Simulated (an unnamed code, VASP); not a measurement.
## SiC (Moissanite 3C): VASP beside the unnamed code

Aim: how closely do two programs agree when they are given the same cell, functional and k mesh? The cell is taken from a series of runs on this material, whose earlier steps may have relaxed, scaled, displaced or heated it; both programs get it as it stands.

Calculated with the unnamed code; plane waves, with VASP 6.6.1 beside it; LDA, PBEsol and r2SCAN.

**1. The starting structure**

The structure is cubic, space group F-43m (No. 216). Conventional cell: a = 4.358 Å, b = 4.358 Å, c = 4.358 Å, α = 90.00°, β = 90.00°, γ = 90.00°. Si has 4 C at 1.89 Å nearest. Nearest to C lie 4 Si at 1.89 Å. Farther neighbours are not listed.

Structure file:

```cif
data_structure
_symmetry_space_group_name_H-M 'F-43m'
_symmetry_Int_Tables_number 216
_cell_length_a 4.3580
_cell_length_b 4.3580
_cell_length_c 4.3580
_cell_angle_alpha 90.000
_cell_angle_beta 90.000
_cell_angle_gamma 90.000
_cell_volume 82.77
loop_
_atom_site_label
_atom_site_type_symbol
_atom_site_symmetry_multiplicity
_atom_site_Wyckoff_symbol
_atom_site_fract_x
_atom_site_fract_y
_atom_site_fract_z
_atom_site_occupancy
Si1 Si 4 a 0.00000 0.00000 0.00000 1
C1 C 4 d 0.25000 0.25000 0.75000 1
```

**2. VASP: single point, LDA**

A single point takes one fixed geometry, so differences don't come from the geometry; what else differs is listed under the comparison.

Lines of VASP's logs that name or quote its potential files are left out.

Input file INCAR:

```
SYSTEM = SiC
PREC = Accurate
ENCUT = 520
EDIFF = 1E-06
NELM = 120
ISMEAR = 0
SIGMA = 0.01
LREAL = .FALSE.
ALGO = Normal
GGA = PW92
NBANDS = 10
LORBIT = 11
LWAVE = .FALSE.
LCHARG = .FALSE.
ISIF = 2
LASPH = .TRUE.
GGA_COMPAT = .FALSE.
EFERMI = MIDGAP
```

Input file POSCAR:

```
SiC
1.0
    0.0000000000      2.1790000000      2.1790000000
    2.1790000000      0.0000000000      2.1790000000
    2.1790000000      2.1790000000      0.0000000000
Si C
1 1
Direct
    0.0000000000      0.0000000000      0.0000000000
    0.2500000000      0.2500000000      0.2500000000
```

Input file KPOINTS:

```
Automatic mesh
0
Gamma
9 9 9
0 0 0
```

The projector-augmented-wave data sets are Si and C (LDA family, release 64).

Command:

```console
mpirun -np 1 vasp_std
```

Numbers of over 12 decimals in the logs are rounded to 6 here.

Log:

```text
[banner, memory and clock lines left out]
running    1 mpi-ranks, on    1 nodes
 distrk:  each k-point on    1 cores,    1 groups
 distr:  one band on    1 cores,    1 groups

 POSCAR found type information on POSCAR SiC
 POSCAR found :  2 types and       2 ions
|                                                                             |
|               ----> ADVICE to this user running VASP <----                  |
|                                                                             |
|     You enforced a specific xc type in the INCAR file but a different       |
|     [... a line on the potential file left out ...]
|     I HOPE YOU KNOW WHAT YOU ARE DOING!                                     |
|                                                                             |

 LDA part: xc-table for (Slater(with rela. corr.)+PW92), standard interpolation
 POSCAR, INCAR and KPOINTS ok, starting setup
 FFT: planning ... GRIDC
 FFT: planning ... GRID_SOFT
 FFT: planning ... GRID
 WAVECAR not read
 entering main loop
       N       E                     dE             d eps       ncg     rms          rms(c)
DAV:   1     0.333578125763E+01    0.33358E+01   -0.39609E+03   716   0.670E+02
DAV:   2    -0.180289067943E+02   -0.21365E+02   -0.19357E+02   948   0.115E+02
DAV:   3    -0.186870149290E+02   -0.65811E+00   -0.65666E+00   824   0.177E+01
DAV:   4    -0.186899879723E+02   -0.29730E-02   -0.29728E-02   798   0.148E+00
DAV:   5    -0.186900034379E+02   -0.15466E-04   -0.15465E-04   818   0.968E-02    0.907E+00
DAV:   6    -0.167378397020E+02    0.19522E+01   -0.75367E+00   730   0.131E+01    0.398E+00
DAV:   7    -0.166684664964E+02    0.69373E-01   -0.36928E-01   824   0.382E+00    0.179E+00
DAV:   8    -0.166479574116E+02    0.20509E-01   -0.26830E-02   732   0.106E+00    0.176E-01
DAV:   9    -0.166475871833E+02    0.37023E-03   -0.18245E-03   840   0.248E-01    0.945E-02
DAV:  10    -0.166476023291E+02   -0.15146E-04   -0.11774E-04   746   0.719E-02    0.314E-02
DAV:  11    -0.166476025352E+02   -0.20604E-06   -0.39999E-06   794   0.130E-02
   1 F= -.16647603E+02 E0= -.16647603E+02  d E =0.000000E+00
```

OUTCAR, selected parts (step 2):

```text
ion  position               nearest neighbor table
   1  0.000  0.000  0.000-   2 1.89   2 1.89   2 1.89   2 1.89
   2  0.250  0.250  0.250-   1 1.89   1 1.89   1 1.89   1 1.89

  LATTYP: Found a face centered cubic cell.
 ALAT       =     4.3580000000

 Subroutine GETGRP returns: Found 24 space group operations
 (whereof 24 operations were pure point group operations)

The static configuration has the point symmetry T_d .

 Found     35 irreducible k-points:

   k-points           NKPTS =     35   k-points in BZ     NKDIM =     35   number of bands    NBANDS=     10

   dimension x,y,z NGX =    24 NGY =   24 NGZ =   24
   dimension x,y,z NGXF=    48 NGYF=   48 NGZF=   48

   ENCUT  =  520.0 eV  38.22 Ry    6.18 a.u.   5.73  5.73  5.73*2*pi/ulx,y,z

   NELECT =       8.0000    total number of electrons

 k-points in reciprocal lattice and weights: Automatic mesh
   0.00000000  0.00000000  0.00000000       0.001
   0.11111111  0.00000000  0.00000000       0.011
   0.22222222  0.00000000  0.00000000       0.011
   0.33333333  0.00000000  0.00000000       0.011
   0.44444444  0.00000000  0.00000000       0.011
   0.11111111  0.11111111  0.00000000       0.008
   0.22222222  0.11111111  0.00000000       0.033
   0.33333333  0.11111111  0.00000000       0.033
   0.44444444  0.11111111  0.00000000       0.033
[...]
-0.33333333  0.44444444  0.11111111       0.033
  -0.33333333  0.44444444  0.22222222       0.033

 average (electrostatic) potential at core
       1 -81.9459       2 -49.0336

 E-fermi :   8.7883

 k-point     1 :       0.0000    0.0000    0.0000
  band No.  band energies     occupation
      1      -7.2514      2.00000
      2       8.0618      2.00000
      3       8.0618      2.00000
      4       8.0618      2.00000
      5      14.3553      0.00000
      6      15.2568      0.00000
      7      15.2568      0.00000
      8      15.2568      0.00000
      9      22.5250      0.00000
    ...

 k-point     2 :       0.1111    0.0000    0.0000
  band No.  band energies     occupation
      1      -7.0096      2.00000
      2       6.8614      2.00000
      3       7.8986      2.00000
      4       7.8986      2.00000
      5      14.5500      0.00000
      6      15.5464      0.00000
      7      15.5464      0.00000
      8      15.6673      0.00000
      9      21.4355      0.00000
    ...

 k-point     3 :       0.2222    0.0000    0.0000
  band No.  band energies     occupation
      1      -6.2972      2.00000
      2       4.4402      2.00000
      3       7.5449      2.00000
      4       7.5449      2.00000
      5      14.1265      0.00000
      6      15.8797      0.00000
      7      15.8797      0.00000
      8      17.0250      0.00000
      9      20.9342      0.00000
    ...

  Total       -0.5535658     -0.5535658     -0.5535658     -0.0000000     -0.0000000     -0.0000000
  in kB      -42.8625603    -42.8625603    -42.8625603     -0.0000000     -0.0000000     -0.0000000
  external PRESSURE =     -42.8625603 kB  Pullay stress =       0.0000000 kB

  energy-cutoff  :      520.00
  volume of cell :       20.69
      direct lattice vectors                 reciprocal lattice vectors
     0.000000000  2.179000000  2.179000000    -0.229463056  0.229463056  0.229463056
     2.179000000  0.000000000  2.179000000     0.229463056 -0.229463056  0.229463056
     2.179000000  2.179000000  0.000000000     0.229463056  0.229463056 -0.229463056

 POSITION                                       TOTAL-FORCE (eV/Angst)
 -----------------------------------------------------------------------------------
      0.00000      0.00000      0.00000        -0.000000     -0.000000     -0.000000
      1.08950      1.08950      1.08950         0.000000      0.000000      0.000000
 -----------------------------------------------------------------------------------
    total drift:                                0.000000      0.000000      0.000000

  FREE ENERGIE OF THE ION-ELECTRON SYSTEM (eV)
  ---------------------------------------------------
  free  energy   TOTEN  =       -16.6476025352 eV

  energy  without entropy=      -16.6476025352  energy(sigma->0) =      -16.64760254

 total charge
# of ion       s       p       d       tot
------------------------------------------
    1        0.713   0.982   0.000   1.695
    2        0.828   1.711   0.000   2.539
--------------------------------------------------
tot          1.541   2.693   0.000   4.234

[... 3 further parts left out ...]
```

The run ends at a pressure of -4.29 GPa.

**3. The unnamed code: single point, LDA**

The unnamed code runs on its default PAW (the set named soft_2) files.

The same cell, functional (in two slightly different forms) and mesh now go to the unnamed code, which takes its cutoff from its data sets.

Input file input.yaml:

```yaml
crystal:
  lattice:
    - [0.0, 2.179, 2.179]
    - [2.179, 0.0, 2.179]
    - [2.179, 2.179, 0.0]
  atoms:
    - { symbol: Si, position: [0.0, 0.0, 0.0] }
    - { symbol: C, position: [0.25, 0.25, 0.25] }
kpoints:
  mp_grid: { grid: [9, 9, 9] }
  band_path:
    path:
      - [[0.0, 0.0, 0.0], [0.5, 0.0, 0.5], [0.5, 0.25, 0.75], [0.375, 0.375, 0.75], [0.0, 0.0, 0.0], [0.5, 0.5, 0.5], [0.625, 0.25, 0.625], [0.5, 0.25, 0.75], [0.5, 0.5, 0.5], [0.375, 0.375, 0.75]]
      - [[0.625, 0.25, 0.625], [0.5, 0.0, 0.5]]
    npoints: 6
scf:
  occupations: { method: fixed }
  n_extra_bands: 6
hamiltonian:
  xc: lda
  pseudopotentials: { kind: paw }
output:
  optics:
    e_range: [0, 14]
    de: 0.025
    sigma: 0.1
    nscf_kmesh: { grid: [14, 14, 14] }
    kdotp_interpolation: "on"
    bands: { spectra_wanted_up_to: 14 }
  write_bands: true
```

Command:

```console
dft run input.yaml --threads 4 --pin off --max-ram 8192MiB --backend cpu --events-out ev --progress --plain --runs-dir out
```

Log:

```text
scf.n_extra_bands = 6 over 4 filled bands (N_el = 8.0): the run solves 10 bands
Engine: dft, aarch64-unknown-linux-gnu
Pseudopotentials: kind: paw
Pseudopotential: Si, paw, valence charge 4, recommended cutoff 420 eV (normal), Si.paw
Pseudopotential: C, paw, valence charge 4, recommended cutoff 420 eV (normal), C.paw
Functional definition: SPW92
  exchange = slater_x
  correlation = pw_c
Crystal: 2 atoms, lattice volume = 20.692 Å³
Basis set: ecut = 420 eV, 411 PW (Γ)
Bands: 10, of which v1, the nominal top of the filled ones, is band 4 counted from 1 (3 counted from 0)
Symmetry: 24 space group operations
Space group: F-43m (ITA 216), of the structure as read, at distance tolerance 2.7e-5 Å
k-points: 35 of 729 (time reversal used)
Non-local potential: Si, projectors of the file, l = 0: 2, l = 1: 2, l = 2: 2
Non-local potential: C, projectors of the file, l = 0: 2, l = 1: 2, l = 2: 1
PAW form: soft (Blöchl's): semilocal exchange-correlation on the pseudo side does not see the compensation charge
PAW frozen core: Si, regenerated for the run's functional, and the local potential with it (the file was generated under x = pbe(κ = 0.804, μ = 0.219515), c = pbe(β = 0.066725))
PAW frozen core: C, regenerated for the run's functional, and the local potential with it (the file was generated under x = pbe(κ = 0.804, μ = 0.219515), c = pbe(β = 0.066725))
PAW one-centre angular grid: Si, 110 points (default); XC on 64 Gauss nodes
PAW one-centre angular grid: C, 110 points (default); XC on 64 Gauss nodes
Initial density: superposition of atomic densities (neutral atoms: chi_scale 0, normalization atom), corrected by the library's trained network
Initial wavefunctions: pseudopotential atomic-orbital guess
Functional: x = slater, c = lda
SCF iter   1: F=—  HF=-852.198287 eV  |F-HF|=—  |Δ(HF+E_count)|=         —  Δρ=7.65e-3  dr2=1.26e-2  ethr=1.77e-3  ⟨swp⟩=4.8  Hψ=2191  notcnv=0  defer=126
preconditioner: auto → none  [insulator: Δε(μ)=1.384 eV  Ē_g=16.081 eV  n_scr=0 (ndim 8)  ℏωp=23.1 eV  f_vac=0.000  ε∞_Penn≈3.1]
SCF iter   2: F=—  HF=-852.194894 eV  |F-HF|=—  |Δ(HF+E_count)|=   3.39e-3  Δρ=3.55e-3  dr2=1.29e-3  ethr=1.58e-4  ⟨swp⟩=2.0  Hψ=706  notcnv=0  defer=134
SCF iter   3: F=—  HF=-852.194544 eV  |F-HF|=—  |Δ(HF+E_count)|=   3.50e-4  Δρ=1.48e-3  dr2=1.78e-4  ethr=1.62e-5  ⟨swp⟩=2.6  Hψ=480  notcnv=0  defer=134
SCF iter   4: F=—  HF=-852.194501 eV  |F-HF|=—  |Δ(HF+E_count)|=   4.36e-5  Δρ=2.38e-4  dr2=5.12e-6  ethr=2.23e-6  ⟨swp⟩=1.0  Hψ=300  notcnv=0  defer=73
SCF iter   5: F=—  HF=-852.194501 eV  |F-HF|=—  |Δ(HF+E_count)|=   4.77e-8  Δρ=1.19e-5  dr2=1.18e-8  ethr=6.40e-8  ⟨swp⟩=1.5  Hψ=358  notcnv=0  defer=50
SCF iter   6: F=—  HF=-852.194501 eV  |F-HF|=—  |Δ(HF+E_count)|=   3.38e-7  Δρ=1.35e-6  dr2=1.36e-10  ethr=1.48e-10  ⟨swp⟩=2.1  Hψ=406  notcnv=0  defer=50
SCF iter   7: F=-852.194501 eV  HF=-852.194501 eV  |F-HF|=1.14e-13  |Δ(HF+E_count)|=  6.56e-11  Δρ=7.30e-8  dr2=4.80e-13  ethr=1.00e-12  ⟨swp⟩=6.8  Hψ=1335  notcnv=0
SCF 1 converged in 7 iterations: F = -852.194501 eV  dr2 = 4.80e-13
  greatest PAW one-centre occupation: 0.637 electrons in one spin orbital (limit 2), on the C atom at site 1 (counted from 0), in its partial waves of l = 0
NSCF: frozen V_eff on 62 k-points
NSCF: frozen V_eff on 104 k-points
[...]
output.optics: what the bands over the 13 summed would add to eps1, eps2 and the energy-loss function is held between a lower and an upper bound (6 Lanczos steps). eps1, eps2 and their loss function (loss_summed_bands) are given on every row as the summed bands alone make them. Along an axis, on a row where the two bounds hold the loss function to about 1 % of the greater of itself and 0.5 % of |1/eps|, its cell (loss_completed) is given, with the completed eps1 and eps2 that it is formed of (a cell that is left empty reads nan in the table and null in the record). The two bounds hold it so along every axis on all 561 rows up to 14.000 eV. [rest of the remark cut]
SCF converged after 7 iterations
Free energy (F): -852.194501 eV
Harris-Foulkes:  -852.194501 eV  (|F-HF|=1.14e-13)
Internal energy: -852.194501 eV  (E = F + TS)
E sigma→0 (E₀):  -852.194501 eV
Fermi energy:    9.244296 eV
--- Per-component energies (eV) ---
  E_band       = 27.045476
  E_kinetic    = 135.702628
  E_local      = -106.260161  (includes V_loc(G=0)·N_el)
  E_nonlocal   = 53.908476
  E_hartree    = 31.772144
  E_xc         = -104.703136
  E_vxc        = -109.364601  (∫ρ·V_xc dr)
  E_paw        = -577.977847  (= ΣΔE_a)
  E_vpaw       = -10.485166  (= ΣTr[D̂ρ^β])
  E_aug_tail   = 0.000012  (compensation charges beyond the density's cutoff)
  E_ewald      = -284.783780
  E_core_change = 0.147163  (= ΣΔE_core)
  E_smearing   = -0.000000  (= −TS)
  E_closure    = 0.000000  (closes the sum)
  Σ components = -852.194501   (vs F -852.194501, Δ=0.00e0)
--- Band table (eV; the first three rows and the last of 35) ---
  k-point 0: bands = ["-6.0746", "9.2443", "9.2443", "9.2443", "15.5113", "16.4433", "16.4433", "16.4433", "23.6979", "23.6979"]
  k-point 1: bands = ["-5.8327", "8.0433", "9.0812", "9.0812", "15.7177", "16.7326", "16.7326", "16.8429", "22.6135", "22.6135"]
  k-point 2: bands = ["-5.1201", "5.6207", "8.7272", "8.7272", "15.2990", "17.0661", "17.0661", "18.1959", "22.1143", "22.1143"]
  k-point 34: bands = ["-0.9792", "2.2566", "4.1267", "5.1069", "14.2409", "17.8979", "18.1918", "20.3206", "22.9321", "26.1494"]
```

Elapsed: 3.2 s, on 4 threads of Arm Neoverse V1, shared host; peak memory 0.45 GiB.

**4. Side by side**

Known differences besides the potentials themselves: fixed occupations in the unnamed code, narrow Gaussian smearing in VASP; the cutoff is 420 eV in the unnamed code and 520 eV in VASP; VASP's log shows a relativistic correction to its local exchange, the unnamed code's none. Total energies have different zeros and are not compared.

Both answers:

```csv
quantity,unnamed code,VASP,difference
gap on the k mesh (eV),1.460,1.453,+0.007
```

A gap on the mesh is an upper bound, since the band edges may lie between its points.

**5. VASP: single point, PBEsol**

With cell and atoms fixed, the geometry can't cause a difference; cores, projectors, grids and the points listed under the comparison can.

INCAR: that of step 2 with these lines changed.

```diff
@@ -9,3 +9,3 @@
 ALGO = Normal
-GGA = PW92
+GGA = PS
 NBANDS = 10
```

Input file POSCAR:

```
SiC
1.0
    0.0000000000      2.1784181632      2.1784181632
    2.1784181632      0.0000000000      2.1784181632
    2.1784181632      2.1784181632      0.0000000000
Si C
1 1
Direct
    0.0000000000      0.0000000000      0.0000000000
    0.2500000000      0.2500000000      0.2500000000
```

KPOINTS is that of step 2.

Potentials, in the order of the species: Si and C (PBE family, release 64).

Command:

```console
mpirun -np 1 vasp_std
```

Log:

```text
[banner, memory and clock lines left out]
running    1 mpi-ranks, on    1 nodes
[...]
[... a notice as in an earlier step ...]

 LDA part: xc-table for (Slater+PW92), standard interpolation
 POSCAR, INCAR and KPOINTS ok, starting setup
[...]
entering main loop
       N       E                     dE             d eps       ncg     rms          rms(c)
DAV:   1     0.328245613392E+01    0.32825E+01   -0.41171E+03   708   0.684E+02
DAV:   2    -0.170410938785E+02   -0.20324E+02   -0.18923E+02   922   0.111E+02
DAV:   3    -0.177117658446E+02   -0.67067E+00   -0.66921E+00   802   0.175E+01
DAV:   4    -0.177145833361E+02   -0.28175E-02   -0.28173E-02   792   0.145E+00
[...]
DAV:  10    -0.159146537447E+02   -0.43853E-04   -0.10767E-04   754   0.711E-02    0.229E-02
DAV:  11    -0.159146539458E+02   -0.20109E-06   -0.11421E-05   804   0.199E-02    0.483E-03
DAV:  12    -0.159146541756E+02   -0.22980E-06   -0.53127E-07   360   0.497E-03
   1 F= -.15914654E+02 E0= -.15914654E+02  d E =0.000000E+00
```

OUTCAR, selected parts (step 5):

```text
  Total        0.0457788      0.0457788      0.0457788     -0.0000000      0.0000000     -0.0000000
  in kB        3.5474942      3.5474942      3.5474942     -0.0000000      0.0000000     -0.0000000
  external PRESSURE =       3.5474942 kB  Pullay stress =       0.0000000 kB

 POSITION                                       TOTAL-FORCE (eV/Angst)
 -----------------------------------------------------------------------------------
      0.00000      0.00000      0.00000        -0.000000     -0.000000     -0.000000
      1.08921      1.08921      1.08921         0.000000      0.000000      0.000000
 -----------------------------------------------------------------------------------
    total drift:                                0.000000      0.000000      0.000000

  FREE ENERGIE OF THE ION-ELECTRON SYSTEM (eV)
  ---------------------------------------------------
  free  energy   TOTEN  =       -15.9146541756 eV

  energy  without entropy=      -15.9146541756  energy(sigma->0) =      -15.91465418

[... 1 part as in an earlier step ...]

[... 2 further parts left out ...]
[key lines of the parts left out:]
E-fermi :   8.7553
```

The run ends at a pressure of 0.35 GPa.

**6. The unnamed code: single point, PBEsol**

The same cell, functional and mesh now go to the unnamed code, which takes its cutoff from its data sets.

The cell is taken from a series of runs on this material, whose earlier steps may have relaxed, scaled, displaced or heated it; both programs get it as it stands.

input.yaml: that of step 3 with these lines changed.

```diff
@@ -2,5 +2,5 @@
   lattice:
-    - [0.0, 2.179, 2.179]
-    - [2.179, 0.0, 2.179]
-    - [2.179, 2.179, 0.0]
+    - [0.0, 2.1784181632, 2.1784181632]
+    - [2.1784181632, 0.0, 2.1784181632]
+    - [2.1784181632, 2.1784181632, 0.0]
   atoms:
@@ -19,3 +19,3 @@
 hamiltonian:
-  xc: lda
+  xc: pbesol
   pseudopotentials: { kind: paw }
```

Command:

```console
dft run input.yaml --threads 4 --pin off --max-ram 8192MiB --backend cpu --events-out ev --progress --plain --runs-dir out
```

Log:

```text
[...]
Crystal: 2 atoms, lattice volume = 20.675 Å³
Basis set: ecut = 420 eV, 411 PW (Γ)
Bands: 10, of which v1, the nominal top of the filled ones, is band 4 counted from 1 (3 counted from 0)
Symmetry: 24 space group operations
[...]
k-points: 35 of 729 (time reversal used)
[...]
SCF iter   1: F=—  HF=-868.710605 eV  |F-HF|=—  |Δ(HF+E_count)|=         —  Δρ=8.23e-3  dr2=1.69e-2  ethr=1.77e-3  ⟨swp⟩=4.9  Hψ=2177  notcnv=0  defer=122
[...]
SCF iter   7: F=-868.705736 eV  HF=-868.705736 eV  |F-HF|=2.27e-13  |Δ(HF+E_count)|=  2.84e-11  Δρ=4.95e-8  dr2=2.89e-13  ethr=1.00e-12  ⟨swp⟩=5.4  Hψ=1782  notcnv=0
SCF 1 converged in 7 iterations: F = -868.705736 eV  dr2 = 2.89e-13
[...]
NSCF: frozen V_eff on 62 k-points
[...]
SCF converged after 7 iterations
Free energy (F): -868.705736 eV
[...]
Internal energy: -868.705736 eV  (E = F + TS)
E sigma→0 (E₀):  -868.705736 eV
Fermi energy:    9.428679 eV
[...]
--- Band table (eV; the first three rows and the last of 35) ---
[...]
```

Wall time 3.3 s (4 threads of Arm Neoverse V1, shared host); peak memory 0.45 GiB.

[end of part 1 of 2]

[Lines on the potential files, build, host, timing and source positions are cut from VASP's logs without a mark.]

[Logs are printed without paths, hosts, clocks, repeated set-up lines and the standing remarks that a program may print on its own settings, such as how far it seeks lower states.]

[Hosts, paths, dates, database ids (printed as entryN), source tags and the programs' standing remarks are cut or masked in the printed files.]

[VASP runs that did not converge can be left out without a line of their own.]
